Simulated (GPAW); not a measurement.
Crystal: PtS.

```xyz
4
Lattice="3.4945 0.0000 0.0000 0.0000 3.4945 0.0000 0.0000 0.0000 6.1163" Properties=species:S:1:pos:R:3 pbc="T T T"
Pt    0.0000    1.7472    0.0000
Pt    1.7472    0.0000    3.0581
S     0.0000    0.0000    1.5291
S     0.0000    0.0000    4.5872
```

The cell comes from a database or a generator and needn't be the stable form of this composition.

* Program: GPAW 26.7.0
* Task: relaxation of cell and atoms
* Functional: PBEsol
* Dispersion: D3(BJ)
* Potentials or basis: PAW data sets generated in the run's folder for this functional
* Cutoff: 600 eV
* Basis: pw
* k mesh: 6 × 6 × 3
* Occupations: fermi-dirac, width 0.05 eV
* Spin: no spin polarisation

At the start: pressure -6.4 GPa; volume 18.67 Å³/atom.

Q: How do energy, volume and symmetry change on relaxing?

A: Over 9 steps the energy falls by 16.2 meV/atom and the volume is 17.85 Å³/atom (-4.4 %); space group P4_2/mmc (No. 131, to 0.05 Å).

Step by step:
```
step  energy change (eV)  largest force (eV/Å)  pressure (GPa)  volume (Å³)
   1              0.0000                0.0000           -6.38        74.69
   2             -0.0216                0.0000           -5.25        74.09
   3             -0.0616                0.0000            0.32        71.53
   4             -0.0621                0.0000           -0.07        71.68
   5             -0.0626                0.0000           -0.27        71.74
   6             -0.0638                0.0001           -0.56        71.77
   7             -0.0646                0.0002           -0.48        71.64
   8             -0.0649                0.0001           -0.17        71.46
   9             -0.0649                0.0001           -0.02        71.40
```

Final structure:
```
Pt S
1.0
     3.42845    0.00000    0.00000
     0.00000    3.42844    0.00000
     0.00000    0.00000    6.07400
Pt S
2 2
Direct
  0.00000 0.50000 0.00000
  0.50000 0.00000 0.50000
  0.00000 0.00000 0.25000
  0.00000 0.00000 0.75000
```

Caveat: the real-space grid changes only in steps as the cell moves.

Time and hardware: the PBEsol+D3(BJ) cell relaxation behind this (4 atoms in its input) took 6.4 min on one thread of Arm Neoverse V1. The host was shared with other jobs.
